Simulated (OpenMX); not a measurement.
# GaSb: equation of state with PBE

The system is GaSb.

```
CELL_PARAMETERS angstrom
0.00000 3.05900 3.05900
3.05900 0.00000 3.05900
3.05900 3.05900 0.00000
ATOMIC_POSITIONS crystal
Sb 0.75000 0.75000 0.75000
Ga 0.00000 0.00000 0.00000
```

| Quantity | Value |
| --- | --- |
| Program | OpenMX 3.8.5 |
| Task | equation of state |
| Functional | PBE |
| Potentials or basis | OpenMX 2013 PBE set, Sb7.0-s3p2d2f1, Ga7.0-s3p2d2f1, fixed grid of 48 × 48 × 48 points |
| k mesh | 9 × 9 × 9 |
| Occupations | fermi-dirac, width 0.05 eV |
| Spin | no spin polarisation |

```json
{"Equilibrium volume": "31.02 Å³/atom (rough: see the caveat)", "Bulk modulus": "40 GPa (rough)"}
```

Energy against volume, from the lowest point:
```
volume (Å³/atom)  energy (meV/atom)
          26.907              89.14
          27.480              62.89
          28.052              41.90
          28.625              25.23
          29.197              13.33
          29.770               5.20
          30.342               0.00
```

Caveat: the minimum lies near or beyond the end of the volumes run; volumes in these bases differ from converged ones by about 1 %, for some elements by several; the basis of atomic orbitals isn't converged, which shifts pressures, moduli and gaps. Spin-orbit coupling is left out, which matters for the levels of Sb.
